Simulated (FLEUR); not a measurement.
Here is a FLEUR MaX-R8.1 (later development tree) calculation.

inp.xml

```xml
<?xml version="1.0" encoding="UTF-8" standalone="no"?>
<fleurInput fleurInputVersion="0.39">
   <comment>
      CuSn                                                                                                
   </comment>
   <calculationSetup>
      <cutoffs Kmax="4.39" Gmax="13.6" GmaxXC="13.6" numbands="0"/>
      <scfLoop itmax="60" minDistance="0.00001" maxIterBroyd="15" imix="Anderson" alpha="0.05" precondParam="0.0" spinf="2.0" sdNocoIR="T"/>
      <coreElectrons ctail="T" frcor="F" kcrel="0" coretail_lmax="0"/>
      <xcFunctional name="vwn" relativisticCorrections="F"/>
      <magnetism jspins="1"/>
      <soc l_soc="F" theta="0.0" phi="0.0" spav="F"/>
      <expertModes spex="0" secvar="F"/>
      <geometryOptimization l_f="F" forcealpha="1.0" forcemix="BFGS" epsdisp="0.00001" epsforce="0.00001"/>
      <ldaU l_linMix="F" mixParam="0.05" spinf="1.0"/>
   </calculationSetup>
   <cell>
      <bzIntegration valenceElectrons="82.0" mode="hist" fermiSmearingEnergy="0.00183747">
         <kPointListSelection listName="default-1"/>
         <!-- k-points included here -->
         <xi:include xmlns:xi="http://www.w3.org/2001/XInclude" href="kpts.xml"> </xi:include>
      </bzIntegration>
      <!-- symmetry operations included here -->
      <xi:include xmlns:xi="http://www.w3.org/2001/XInclude" href="sym.xml"> </xi:include>
      <bulkLattice scale="1.0">
         <bravaisMatrix>
            <row-1>    7.9179524620740001     0.0000000000000000     0.0000000000000000</row-1>
            <row-2>   -3.9589762310370000     6.8571479781952656     0.0000000000000000</row-2>
            <row-3>    0.0000000000000000     0.0000000000000000     9.6111470697155994</row-3>
         </bravaisMatrix>
      </bulkLattice>
   </cell>
   <atomSpecies>
      <species name="Tin (Sn)" element="Sn" atomicNumber="50">
         <mtSphere radius="2.56" gridPoints="847" logIncrement="0.015"/>
         <atomicCutoffs lmax="10" lnonsphr="10"/>
         <electronConfig flipSpins="F">
            <coreConfig>(1s1/2) (2s1/2) (2p1/2) (2p3/2) (3s1/2) (3p1/2) (3p3/2) (3d3/2) (3d5/2)</coreConfig>
            <valenceConfig>(4s1/2) (4p1/2) (4p3/2) (5s1/2) (4d3/2) (4d5/2) (5p1/2) (5p3/2)</valenceConfig>
            <stateOccupation state="(5p1/2)" spinUp="0.333333" spinDown="0.333333"/>
            <stateOccupation state="(5p3/2)" spinUp="0.666667" spinDown="0.666667"/>
         </electronConfig>
         <energyParameters s="5" p="5" d="4" f="4"/>
         <lo type="SCLO" l="0" n="4" eDeriv="0"/>
         <lo type="SCLO" l="1" n="4" eDeriv="0"/>
         <lo type="SCLO" l="1" n="4" eDeriv="1"/>
         <lo type="SCLO" l="2" n="4" eDeriv="2"/>
         <lo type="SCLO" l="3" n="4" eDeriv="2"/>
      </species>
      <species name="Copper (Cu)" element="Cu" atomicNumber="29">
         <mtSphere radius="2.23" gridPoints="737" logIncrement="0.017"/>
         <atomicCutoffs lmax="9" lnonsphr="9"/>
         <electronConfig flipSpins="F">
            <coreConfig>(1s1/2) (2s1/2) (2p1/2) (2p3/2)</coreConfig>
            <valenceConfig>(3s1/2) (3p1/2) (3p3/2) (4s1/2) (3d3/2) (3d5/2)</valenceConfig>
            <stateOccupation state="(4s1/2)" spinUp="0.500000" spinDown="0.500000"/>
         </electronConfig>
         <energyParameters s="4" p="4" d="3" f="4"/>
         <lo type="SCLO" l="0" n="3" eDeriv="0"/>
         <lo type="SCLO" l="1" n="3" eDeriv="0"/>
         <lo type="SCLO" l="1" n="3" eDeriv="1"/>
         <lo type="SCLO" l="2" n="3" eDeriv="2"/>
         <lo type="SCLO" l="3" n="4" eDeriv="2"/>
      </species>
   </atomSpecies>
   <atomGroups>
      <atomGroup species="Tin (Sn)">
         <relPos label="                   1">-1.000/3.000 1.000/3.000 -1.000/4.000</relPos>
         <relPos label="                   2">1.000/3.000 -1.000/3.000 1.000/4.000</relPos>
         <force calculate="T" relaxXYZ="TTT"/>
      </atomGroup>
      <atomGroup species="Copper (Cu)">
         <relPos label="                   3">.0000000000 .0000000000 1.000/2.000</relPos>
         <relPos label="                   4">.0000000000 .0000000000 .0000000000</relPos>
         <force calculate="T" relaxXYZ="TTT"/>
      </atomGroup>
   </atomGroups>
   <output dos="F" band="F" slice="F">
      <checks vchk="F" cdinf="F"/>
      <bandDOS minEnergy="-.5*Htr" maxEnergy="0.5*Htr" sigma="0.015" storeEVData="T"/>
      <vacuumDOS vacdos="F" integ="F" star="F" nstars="0" locx1="0.0" locy1="0.0" locx2="0.0" locy2="0.0" nstm="0" tworkf="0.0"/>
      <unfoldingBand unfoldBand="F" supercellX="1" supercellY="1" supercellZ="1"/>
      <plotting iplot="0" polar="F">
         <plot TwoD="T" vec1="  1.0  0.0  0.0" vec2="  0.0  1.0  0.0" vec3="  0.0  0.0  1.0" zero="  0.0  0.0  0.0" file="plot"/>
      </plotting>
      <chargeDensitySlicing numkpt="0" minEigenval="0.0" maxEigenval="0.0" nnne="0" pallst="F"/>
      <specialOutput eonly="F"/>
      <moessbauerParams electricFieldGradient="T" isomerShift="T" coreHyperfine="T" valenceHyperfine="T"/>
      <magneticCircularDichroism mcd="F" energyLo="-10.0" energyUp="0.0"/>
   </output>
  <!-- We include the file relax.xml here to enable relaxations (see documentation) -->
  <xi:include xmlns:xi="http://www.w3.org/2001/XInclude" href="relax.xml"> <xi:fallback/> </xi:include>
</fleurInput>
```

The input crystal.txt:

```
CuSn
&input cartesian=F /
4.1900000000  0.0000000000  0.0000000000
-2.0950000000  3.6286464419  0.0000000000
0.0000000000  0.0000000000  5.0860000000
1.8897261246
1.0 1.0 1.0

4
50 0.6666666666  0.3333333332  0.7500000000
50 0.3333333332  0.6666666666  0.2500000000
29 -0.0000000001  -0.0000000001  0.5000000000
29 -0.0000000001  -0.0000000001  0.0000000000

&kpt div1=7 div2=7 div3=5 gamma=T /
```

The input inp.xml (bands):

```
<?xml version="1.0" encoding="UTF-8" standalone="no"?>
<fleurInput fleurInputVersion="0.39">
   <comment>
      CuSn                                                                                                
   </comment>
   <calculationSetup>
      <cutoffs Kmax="4.39" Gmax="13.6" GmaxXC="13.6" numbands="0"/>
      <scfLoop itmax="60" minDistance="0.00001" maxIterBroyd="15" imix="Anderson" alpha="0.05" precondParam="0.0" spinf="2.0" sdNocoIR="T"/>
      <coreElectrons ctail="T" frcor="F" kcrel="0" coretail_lmax="0"/>
      <xcFunctional name="vwn" relativisticCorrections="F"/>
      <magnetism jspins="1"/>
      <soc l_soc="F" theta="0.0" phi="0.0" spav="F"/>
      <expertModes spex="0" secvar="F"/>
      <geometryOptimization l_f="F" forcealpha="1.0" forcemix="BFGS" epsdisp="0.00001" epsforce="0.00001"/>
      <ldaU l_linMix="F" mixParam="0.05" spinf="1.0"/>
   </calculationSetup>
   <cell>
      <bzIntegration valenceElectrons="82.0" mode="hist" fermiSmearingEnergy="0.00183747">
         <kPointListSelection listName="path-1"/>
         <!-- k-points included here -->
         <xi:include xmlns:xi="http://www.w3.org/2001/XInclude" href="kpts.xml"> </xi:include>
      </bzIntegration>
      <!-- symmetry operations included here -->
      <xi:include xmlns:xi="http://www.w3.org/2001/XInclude" href="sym.xml"> </xi:include>
      <bulkLattice scale="1.0">
         <bravaisMatrix>
            <row-1>    7.9179524620740001     0.0000000000000000     0.0000000000000000</row-1>
            <row-2>   -3.9589762310370000     6.8571479781952656     0.0000000000000000</row-2>
            <row-3>    0.0000000000000000     0.0000000000000000     9.6111470697155994</row-3>
         </bravaisMatrix>
      </bulkLattice>
   </cell>
   <atomSpecies>
      <species name="Tin (Sn)" element="Sn" atomicNumber="50">
         <mtSphere radius="2.56" gridPoints="847" logIncrement="0.015"/>
         <atomicCutoffs lmax="10" lnonsphr="10"/>
         <electronConfig flipSpins="F">
            <coreConfig>(1s1/2) (2s1/2) (2p1/2) (2p3/2) (3s1/2) (3p1/2) (3p3/2) (3d3/2) (3d5/2)</coreConfig>
            <valenceConfig>(4s1/2) (4p1/2) (4p3/2) (5s1/2) (4d3/2) (4d5/2) (5p1/2) (5p3/2)</valenceConfig>
            <stateOccupation state="(5p1/2)" spinUp="0.333333" spinDown="0.333333"/>
            <stateOccupation state="(5p3/2)" spinUp="0.666667" spinDown="0.666667"/>
         </electronConfig>
         <energyParameters s="5" p="5" d="4" f="4"/>
         <lo type="SCLO" l="0" n="4" eDeriv="0"/>
         <lo type="SCLO" l="1" n="4" eDeriv="0"/>
         <lo type="SCLO" l="1" n="4" eDeriv="1"/>
         <lo type="SCLO" l="2" n="4" eDeriv="2"/>
         <lo type="SCLO" l="3" n="4" eDeriv="2"/>
      </species>
      <species name="Copper (Cu)" element="Cu" atomicNumber="29">
         <mtSphere radius="2.23" gridPoints="737" logIncrement="0.017"/>
         <atomicCutoffs lmax="9" lnonsphr="9"/>
         <electronConfig flipSpins="F">
            <coreConfig>(1s1/2) (2s1/2) (2p1/2) (2p3/2)</coreConfig>
            <valenceConfig>(3s1/2) (3p1/2) (3p3/2) (4s1/2) (3d3/2) (3d5/2)</valenceConfig>
            <stateOccupation state="(4s1/2)" spinUp="0.500000" spinDown="0.500000"/>
         </electronConfig>
         <energyParameters s="4" p="4" d="3" f="4"/>
         <lo type="SCLO" l="0" n="3" eDeriv="0"/>
         <lo type="SCLO" l="1" n="3" eDeriv="0"/>
         <lo type="SCLO" l="1" n="3" eDeriv="1"/>
         <lo type="SCLO" l="2" n="3" eDeriv="2"/>
         <lo type="SCLO" l="3" n="4" eDeriv="2"/>
      </species>
   </atomSpecies>
   <atomGroups>
      <atomGroup species="Tin (Sn)">
         <relPos label="                   1">-1.000/3.000 1.000/3.000 -1.000/4.000</relPos>
         <relPos label="                   2">1.000/3.000 -1.000/3.000 1.000/4.000</relPos>
         <force calculate="T" relaxXYZ="TTT"/>
      </atomGroup>
      <atomGroup species="Copper (Cu)">
         <relPos label="                   3">.0000000000 .0000000000 1.000/2.000</relPos>
         <relPos label="                   4">.0000000000 .0000000000 .0000000000</relPos>
         <force calculate="T" relaxXYZ="TTT"/>
      </atomGroup>
   </atomGroups>
   <output dos="F" band="T" slice="F">
      <checks vchk="F" cdinf="F"/>
      <bandDOS minEnergy="-.5*Htr" maxEnergy="0.5*Htr" sigma="0.015" storeEVData="T"/>
      <vacuumDOS vacdos="F" integ="F" star="F" nstars="0" locx1="0.0" locy1="0.0" locx2="0.0" locy2="0.0" nstm="0" tworkf="0.0"/>
      <unfoldingBand unfoldBand="F" supercellX="1" supercellY="1" supercellZ="1"/>
      <plotting iplot="0" polar="F">
         <plot TwoD="T" vec1="  1.0  0.0  0.0" vec2="  0.0  1.0  0.0" vec3="  0.0  0.0  1.0" zero="  0.0  0.0  0.0" file="plot"/>
      </plotting>
      <chargeDensitySlicing numkpt="0" minEigenval="0.0" maxEigenval="0.0" nnne="0" pallst="F"/>
      <specialOutput eonly="F"/>
      <moessbauerParams electricFieldGradient="T" isomerShift="T" coreHyperfine="T" valenceHyperfine="T"/>
      <magneticCircularDichroism mcd="F" energyLo="-10.0" energyUp="0.0"/>
   </output>
  <!-- We include the file relax.xml here to enable relaxations (see documentation) -->
  <xi:include xmlns:xi="http://www.w3.org/2001/XInclude" href="relax.xml"> <xi:fallback/> </xi:include>
</fleurInput>
```

Potentials or basis: all-electron, FLAPW.

Command:

```sh
$ inpgen -f crystal.txt -profile fastHighL
$ # inp.xml edited to the form shown
$ fleur_MPI
$ fleur_MPI   # second run, on inp.xml (bands)
```

Question: Predict the band gap along the path.

Answer: None (metal or under the smearing width).

Core levels (eV from the Fermi level):
| atom | levels |
| --- | --- |
| 1 Sn | 1s1/2 -28956.8, 2s1/2 -4367.2, 2p1/2 -4081.3, 2p3/2 -3850.9, 3s1/2 -838.4, 3p1/2 -722.1, 3p3/2 -680.1, 3d3/2 -473.7, 3d5/2 -465.0 |
| 2 Sn | 1s1/2 -28956.8, 2s1/2 -4367.2, 2p1/2 -4081.3, 2p3/2 -3850.9, 3s1/2 -838.4, 3p1/2 -722.1, 3p3/2 -680.1, 3d3/2 -473.7, 3d5/2 -465.0 |
| 3 Cu | 1s1/2 -8829.2, 2s1/2 -1058.4, 2p1/2 -928.2, 2p3/2 -907.7 |
| 4 Cu | 1s1/2 -8829.2, 2s1/2 -1058.4, 2p1/2 -928.2, 2p3/2 -907.7 |

Caveat: spin-orbit coupling is left out, which moves the levels of the heavy elements.

Cost: the LDA band structure behind this (4 atoms in its input) needed 2 min on one thread of Intel Xeon 6975P-C (Granite Rapids). Launch command: `inpgen -f crystal.txt -profile fastHighL; fleur_MPI; fleur_MPI (bands)`. The host was shared, so the time is rough.
